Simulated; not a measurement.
The system is HfPd.

```
CELL_PARAMETERS angstrom
3.30558 0.00000 0.00000
0.00000 3.30558 0.00000
0.00000 0.00000 3.30558
ATOMIC_POSITIONS crystal
Hf 0.00000 0.00000 0.00000
Pd 0.50000 0.50000 0.50000
```

The cell comes from a database or a generator and needn't be the stable form of this composition.

| Quantity | Value |
| --- | --- |
| Program | unnamed code |
| Task | relaxation of cell and atoms |
| Functional | RPBE |
| Dispersion | D3(BJ) |
| Potentials or basis | built-in PAW |
| Cutoff | 420 eV (not typed: the program's choice for these potentials) |
| k mesh | 8 × 8 × 8 |
| Occupations | fermi-dirac, width 0.05 eV |
| Spin | no spin polarisation |

At the start: volume 18.06 Å³/atom.

Question: How do energy, volume and symmetry change on relaxing?

Answer: It ends after 5 steps and the volume is 15.43 Å³/atom (-14.5 %); space group Pm-3m (No. 221, to 0.05 Å).

The path:
| step | energy change (eV) | largest force (eV/Å) | volume (Å³) |
| --- | --- | --- | --- |
| 1 | 0.0000 | 0.0000 | 36.12 |
| 2 | -0.5216 | 0.0000 | 31.09 |
| 3 | -0.5228 | 0.0000 | 30.81 |
| 4 | -0.5229 | 0.0000 | 30.87 |
| 5 | -0.5196 | 0.0000 | 30.87 |

Final structure:
```
Hf Pd
1.0
     3.13688    0.00000    0.00000
     0.00000    3.13688    0.00000
     0.00000    0.00000    3.13688
Hf Pd
1 1
Direct
  0.00000 0.00000 0.00000
  0.50000 0.50000 0.50000
```

Caveat: the plane-wave basis is chosen anew once the cell has moved, so the energies of steps on either side of that aren't comparable; the PAW data sets come from PBE, with cores solved anew for the run's functional, which leaves a small shift of forces and pressure.

Time and hardware: the RPBE+D3(BJ) cell relaxation behind this (2 atoms in its input) took 5.3 s (wall time) on 2 threads of Arm Neoverse V1, with a peak memory of 0.34 GiB. The command was `dft run input.yaml --threads 2 --pin off --max-ram 5632MiB --backend cpu --events-out ev --progress --plain --runs-dir out`. The host was shared, so the time is rough. The program was a development build.
